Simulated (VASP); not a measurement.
# Li2S (Fm-3m) in VASP: notebook

The runs below take Li2S through single point, relaxation of cell and atoms, with PBE.

Program: VASP 6.6.1. These are calculated values, not measurements. Logs are shortened: lines on timing, memory, paths and dates and some standing lists are left out, and cuts for length are marked.

## (1) Starting point

Symmetry: Fm-3m, No. 225, cubic system. Conventional cell: a = 5.706 Å, b = 5.706 Å, c = 5.706 Å, α = 90.00°, β = 90.00°, γ = 90.00°. Li (site symmetry -43m) has 4 S at 2.47 Å as nearest neighbours. S (site symmetry m-3m) has 8 Li at 2.47 Å as nearest neighbours.

## (2) Single point, PBE

Contents of INCAR:

```
SYSTEM = Li2S
ALGO = Normal ; EDIFF = 1E-6
ENCUT = 520 ; GGA = PE
ISIF = 2 ; ISMEAR = 0
LASPH = .TRUE. ; LCHARG = .FALSE.
LREAL = .FALSE. ; LWAVE = .FALSE.
NBANDS = 13 ; NELM = 100
PREC = Accurate ; SIGMA = 0.02
```

Contents of KPOINTS:

```
k-points
0
G
  8 8 8
  0 0 0
```

Contents of POSCAR:

```
Li2S
1.0
    0.0000000000      2.8528159652      2.8528159652
    2.8528159652      0.0000000000      2.8528159652
    2.8528159652      2.8528159652      0.0000000000
Li S
2 1
Direct
    0.2500000000      0.2500000000      0.2500000000
    0.7500000000      0.7500000000      0.7500000000
    0.0000000000      0.0000000000      0.0000000000
```

Potentials or basis: VASP PAW PBE potentials, release 64 (Li_sv, S).

Run with:

```
cat potpaw_PBE.64/Li_sv/POTCAR potpaw_PBE.64/S/POTCAR > POTCAR
mpirun -np 1 vasp_std > vasp.out
```

OUTCAR:

```text
SYSTEM = Li2S
   EDIFF = 1E-6
   ENCUT = 520
   GGA = PE
   ISIF = 2
   ISMEAR = 0
   LASPH = .TRUE.
   LREAL = .FALSE.
   NELM = 100
   PREC = Accurate

 ion  position               nearest neighbor table
   1  0.250  0.250  0.250-   3 2.47   3 2.47   3 2.47   3 2.47
   2  0.750  0.750  0.750-   3 2.47   3 2.47   3 2.47   3 2.47
   3  0.000  0.000  0.000-   1 2.47   2 2.47   2 2.47   2 2.47   2 2.47   1 2.47   1 2.47   1 2.47

  LATTYP: Found a face centered cubic cell.
 ALAT       =     5.7056319304

  Lattice vectors:

 A1 = (   0.0000000000,   2.8528159652,   2.8528159652)
 A2 = (   2.8528159652,   0.0000000000,   2.8528159652)
 A3 = (   2.8528159652,   2.8528159652,   0.0000000000)

Analysis of symmetry for initial positions (statically):
=====================================================================
 Subroutine PRICEL returns:
 Original cell was already a primitive cell.

 Routine SETGRP: Setting up the symmetry group for a
 face centered cubic supercell.

 Subroutine GETGRP returns: Found 48 space group operations
 (whereof 48 operations were pure point group operations)
 out of a pool of 48 trial point group operations.

The static configuration has the point symmetry O_h .

Analysis of symmetry for dynamics (positions and initial velocities):
=====================================================================
 Subroutine PRICEL returns:
 Original cell was already a primitive cell.

 Routine SETGRP: Setting up the symmetry group for a
 face centered cubic supercell.

 Subroutine GETGRP returns: Found 48 space group operations
 (whereof 48 operations were pure point group operations)
 out of a pool of 48 trial point group operations.

The dynamic configuration has the point symmetry O_h .

 Subroutine INISYM returns: Found 48 space group operations
 (whereof 48 operations are pure point group operations),
 and found     1 'primitive' translations

----------------------------------------------------------------------------------------

                                     Primitive cell

  volume of cell :      46.4356

  direct lattice vectors                    reciprocal lattice vectors
     0.000000000  2.852815965  2.852815965    -0.175265424  0.175265424  0.175265424
     2.852815965  0.000000000  2.852815965     0.175265424 -0.175265424  0.175265424
     2.852815965  2.852815965  0.000000000     0.175265424  0.175265424 -0.175265424

  length of vectors
     4.034491029  4.034491029  4.034491029     0.303568619  0.303568619  0.303568619
[... 96 lines left out ...]
   EMIN   =  10.00;   EMAX   =-10.00  energy-range for DOS
   EFERMI =   0.00;   METHOD = LEGACY
   ISMEAR =     0;   SIGMA  =   0.02  broadening in eV -4-tet -1-fermi 0-gaus
   EFERMI_NEDOS =   21; number of points for ismear=-14 and -15
   IALGO  =     38    algorithm
   IMIX   =      4    mixing-type and parameters
     AMIX     =   0.40;   BMIX     =  1.00
     AMIX_MAG =   1.60;   BMIX_MAG =  1.00
  volume/ion in A,a.u.               =      15.48       104.45
  Fermi-wavevector in a.u.,A,eV,Ry     =   1.042761  1.970533 14.794305  1.087351
  Thomas-Fermi vector in A             =   2.177441
   LORBIT       =      0    0 simple, 1 ext, 2 COOP (PROOUT), +10 PAW based schemes
   GGA     = PE    functional components
   LHFCALC =     F    Hartree Fock is set to
   AEXX    =    0.0000 exact exchange contribution
   IVDW    =     0    specifies the selected vdW correction
   LEPSILON=     F    determine dielectric tensor
   LRPA    =     F    only Hartree local field effects (RPA)
 non-spin polarized calculation
 Gauss-broadening in eV      SIGMA  =   0.02
  energy-cutoff  :      520.00
  volume of cell :       46.44
 maximum number of plane-waves:      1283
 NGX is ok and might be reduce to    30
   NGX = 15   NGY = 15   NGZ = 15

 number of electron      11.9999985 magnetization

 Free energy of the ion-electron system (eV)
  ---------------------------------------------------
  ext. energy  EPLUGINS =         0.00000000
  ---------------------------------------------------
  free energy    TOTEN  =       -11.99599870 eV

  energy without entropy =      -11.99599870  energy(sigma->0) =      -11.99599870

 E-fermi :   1.5920     XC(G=0):  -8.4920

 val. band max:        1.4401693417   @ k =   0.0000   0.0000   0.0000
 cond. band min:       4.8312080283   @ k =   0.5000   0.5000   0.0000
 fundamental gap:      3.3910386866
 Fermi energy:         1.5920243370

 k-point     1 :       0.0000    0.0000    0.0000
  band No.  band energies     occupation
      1     -42.7482      2.00000
      2     -42.7062      2.00000
      3      -9.5720      2.00000
      4       1.4402      2.00000
      5       1.4402      2.00000
      6       1.4402      2.00000
      7       5.6958      0.00000
      8       7.6676      0.00000
      9       7.6676      0.00000
     10       7.6676      0.00000
     11      12.6089      0.00000
     12      12.6089      0.00000
     13      13.8461      0.00000
[... 354 lines left out ...]
  band No.  band energies     occupation
      1     -42.7263      2.00000
      2     -42.7263      2.00000
      3      -9.0767      2.00000
      4      -1.1212      2.00000
      5       0.2046      2.00000
      6       0.5423      2.00000
      7       7.2985      0.00000
      8       8.0752      0.00000
      9       9.7826      0.00000
     10      10.4211      0.00000
     11      11.7663      0.00000
     12      13.0791      0.00000
     13      14.8056      0.00000

 [... further k-points ...]

------------------------ aborting loop because EDIFF is reached ----------------------------------------

  FORCE on cell =-STRESS in cart. coord.  units (eV):
  Direction    XX          YY          ZZ          XY          YZ          ZX
  --------------------------------------------------------------------------------------
  -------------------------------------------------------------------------------------
  Total       -0.0265985     -0.0265985     -0.0265985     -0.0000000     -0.0000000      0.0000000
  in kB       -0.9177339     -0.9177339     -0.9177339     -0.0000000     -0.0000000      0.0000000
  external PRESSURE =      -0.9177339 kB  Pullay stress =       0.0000000 kB

 VOLUME and BASIS-vectors are now :
 -----------------------------------------------------------------------------
  energy-cutoff  :      520.00
  volume of cell :       46.44
      direct lattice vectors                 reciprocal lattice vectors
     0.000000000  2.852815965  2.852815965    -0.175265424  0.175265424  0.175265424
     2.852815965  0.000000000  2.852815965     0.175265424 -0.175265424  0.175265424
     2.852815965  2.852815965  0.000000000     0.175265424  0.175265424 -0.175265424

 POSITION                                       TOTAL-FORCE (eV/Angst)
 -----------------------------------------------------------------------------------
      1.42641      1.42641      1.42641        -0.000000     -0.000000     -0.000000
      4.27922      4.27922      4.27922         0.000000      0.000000      0.000000
      0.00000      0.00000      0.00000         0.000000      0.000000      0.000000
 -----------------------------------------------------------------------------------
    total drift:                                0.000000     -0.000000      0.000000

  FREE ENERGIE OF THE ION-ELECTRON SYSTEM (eV)
  ---------------------------------------------------
  free  energy   TOTEN  =       -11.9959986983 eV

  energy  without entropy=      -11.9959986983  energy(sigma->0) =      -11.99599870
```

Run time: 19 s. Hardware: 1 thread of Intel Xeon Platinum 8259CL at 2.50GHz (Skylake/Cascade Lake), shared host; peak memory 0.16 GiB.

What came out:

```yaml
Free_energy: -11.9960 eV
Band_gap_on_the_k_mesh: 3.39 eV, indirect (least direct gap 4.26 eV)
```

Caveat: the cutoff is under 1.25 times the usual one of these potentials, so pressure, stress and relaxed cells hold a basis-set (Pulay) error. Expect the measured gap to be larger: semilocal functionals such as PBE lack the derivative discontinuity.

## (3) Relaxation of cell and atoms, PBE

This run uses another cell than the first one, of 15.34 Å³/atom, 0.991 times its volume.

Contents of INCAR:

```
SYSTEM = Li2S
  PREC = Accurate
  ENCUT = 600
  EDIFF = 1E-6
  ISMEAR = 0
  SIGMA = 0.02
  LREAL = .FALSE.
  LASPH = .TRUE.
  NELM = 100
  ALGO = Normal
  ISIF = 3
  LWAVE = .FALSE.
  LCHARG = .FALSE.
  GGA = PE
  IBRION = 2
  NSW = 100
  EDIFFG = -0.005
```

Contents of KPOINTS:

```
Automatic mesh
0
G
  8 8 8
  0 0 0
```

Contents of POSCAR:

```
Li2S
1.0
    0.0000000000      2.8445000000      2.8445000000
    2.8445000000      0.0000000000      2.8445000000
    2.8445000000      2.8445000000      0.0000000000
Li S
2 1
Direct
    0.2500000000      0.2500000000      0.2500000000
    0.7500000000      0.7500000000      0.7500000000
    0.0000000000      0.0000000000      0.0000000000
```

Potentials or basis: VASP PAW PBE potentials, release 64 (Li_sv, S).

Run with:

```
cat potpaw_PBE.64/Li_sv/POTCAR potpaw_PBE.64/S/POTCAR > POTCAR
mpirun -np 1 vasp_std > vasp.out
```

Run time: 24 s. Hardware: 1 thread of Intel Xeon Platinum 8259CL at 2.50GHz (Skylake/Cascade Lake), shared host; peak memory 0.17 GiB.

Results (log left out):

* Free energy: -11.9957 eV
* Relaxed volume: 15.43 Å³/atom
* Relaxed cell: a = 4.030 Å, b = 4.030 Å, c = 4.030 Å, α = 60.00°, β = 60.00°, γ = 60.00°
* Space group after relaxing (to 0.05 Å): Fm-3m (No. 225)
* Energy gained by relaxing: 0.1 meV/atom
* Ionic steps: 3
* Pressure after relaxing: 0.0 GPa
* Band gap on the k mesh: 3.39 eV, indirect (least direct gap 4.27 eV)

Step by step:
| step | energy change (eV) | largest force (eV/Å) | pressure (GPa) | volume (Å³) |
| --- | --- | --- | --- | --- |
| 1 | 0.0000 | 0.0000 | 0.25 | 46.03 |
| 2 | -0.0002 | 0.0000 | 0.09 | 46.19 |
| 3 | -0.0002 | 0.0000 | 0.01 | 46.29 |

Final structure:
```
Li S
1.0
     0.00000    2.84978    2.84978
     2.84978    0.00000    2.84978
     2.84978    2.84978    0.00000
Li S
2 1
Direct
  0.25000 0.25000 0.25000
  0.75000 0.75000 0.75000
  0.00000 0.00000 0.00000
```

Levels at points of the mesh, in eV from the valence-band top:
| k point | band 2 | band 3 | band 4 | band 5 | band 6 | band 7 | band 8 | band 9 | band 10 |
| --- | --- | --- | --- | --- | --- | --- | --- | --- | --- |
| (0.00, 0.00, 0.00) | -44.14 | -11.02 | 0.00 | 0.00 | 0.00 | 4.27 | 6.23 | 6.23 | 6.23 |
| (0.50, 0.00, 0.00) | -44.16 | -10.59 | -2.87 | -0.51 | -0.51 | 6.11 | 6.57 | 6.57 | 8.41 |
| (0.50, 0.50, 0.00) | -44.15 | -10.46 | -2.16 | -1.42 | -1.42 | 3.39 | 7.09 | 11.08 | 11.08 |

Caveat: the cutoff is under 1.25 times the usual one of these potentials, so pressure, stress and relaxed cells hold a basis-set (Pulay) error. PBE usually gives volumes a little too large and moduli too small.

## (4) Single point, PBE

Contents of INCAR:

```
SYSTEM = Li2S
PREC = Accurate
ENCUT = 520
EDIFF = 1E-7
ISMEAR = 0
SIGMA = 0.05
LREAL = .FALSE.
LASPH = .TRUE.
NELM = 100
ALGO = Fast
ISIF = 2
LWAVE = .FALSE.
LCHARG = .FALSE.
GGA = PE
NBANDS = 28
```

Contents of KPOINTS:

```
Automatic mesh
0
G
  1 1 4
  0 0 0
```

Contents of POSCAR:

```
Li2S
1.0
   11.3000000000      0.0000000000      0.0000000000
    0.0000000000     11.3000000000      0.0000000000
    0.0000000000      0.0000000000     11.3926980055
Li S
6 3
Direct
    0.6092880537      0.5305605112      0.5004735970
    0.4437123661      0.6234077811      0.8340825536
    0.5554002266      0.4352739977      0.8325527752
    0.5562876339      0.6234077811      0.1659174464
    0.4445997734      0.4352739977      0.1674472248
    0.3907119463      0.5305605112      0.4995264030
    0.4993798160      0.5304814716      0.6666459896
    0.5006201840      0.5304814716      0.3333540104
    0.5000000000      0.5283284302      0.0000000000
```

Run with:

```
cat potpaw_PBE.64/Li_sv/POTCAR potpaw_PBE.64/S/POTCAR > POTCAR
mpirun -np 1 vasp_std > vasp.out
```

Run time: 11 min. Hardware: 1 thread of Intel Xeon Platinum 8259CL at 2.50GHz (Skylake/Cascade Lake), shared host; peak memory 1.2 GiB.

The run converged. Its results:

```yaml
Free_energy: -31.1102 eV
Largest_force: 0.020 eV/Å
Band_gap_on_the_k_mesh: 2.94 eV, direct
```

Forces in eV/Å, atoms in the order of the input:
```
Li   0.019  0.001 -0.005
Li  -0.007  0.013 -0.004
Li   0.008 -0.014  0.006
Li   0.007  0.013  0.004
Li  -0.008 -0.014 -0.006
Li  -0.019  0.001  0.005
S   -0.004  0.002  0.005
S    0.004  0.002 -0.005
S    0.000 -0.003  0.000
```

Levels at points of the mesh, in eV from the valence-band top:
| k point | band 16 | band 17 | band 18 | band 19 | band 20 | band 21 |
| --- | --- | --- | --- | --- | --- | --- |
| (0.00, 0.00, 0.00) | -0.38 | -0.33 | 0.00 | 2.94 | 3.88 | 3.96 |
| (0.00, 0.00, 0.50) | -0.53 | -0.14 | -0.13 | 3.20 | 3.21 | 4.23 |

Caveat: the cutoff is under 1.25 times the usual one of these potentials, so pressure, stress and relaxed cells hold a basis-set (Pulay) error.

## (5) Overview

| task | cell | k mesh | cutoff (eV) | smearing | gap on the mesh (eV) |
| --- | --- | --- | --- | --- | --- |
| single point | Fm-3m, 15.48 Å³/atom | 8 × 8 × 8 | 520 | gaussian 0.02 eV | 3.39 |
| relaxation of cell and atoms | relaxed | 8 × 8 × 8 | 600 | gaussian 0.02 eV | 3.39 |
| single point | P2, 161.64 Å³/atom | 1 × 1 × 4 | 520 | gaussian 0.05 eV | 2.94 |

Alike in all rows: level PBE; potentials or basis VASP PAW PBE potentials, release 64 (Li_sv, S); no spin polarisation.

Caveats: the cutoff is under 1.25 times the usual one of these potentials, so pressure, stress and relaxed cells hold a basis-set (Pulay) error.

Total energies depend on the potentials used, so only differences within one code and one set of settings carry meaning.
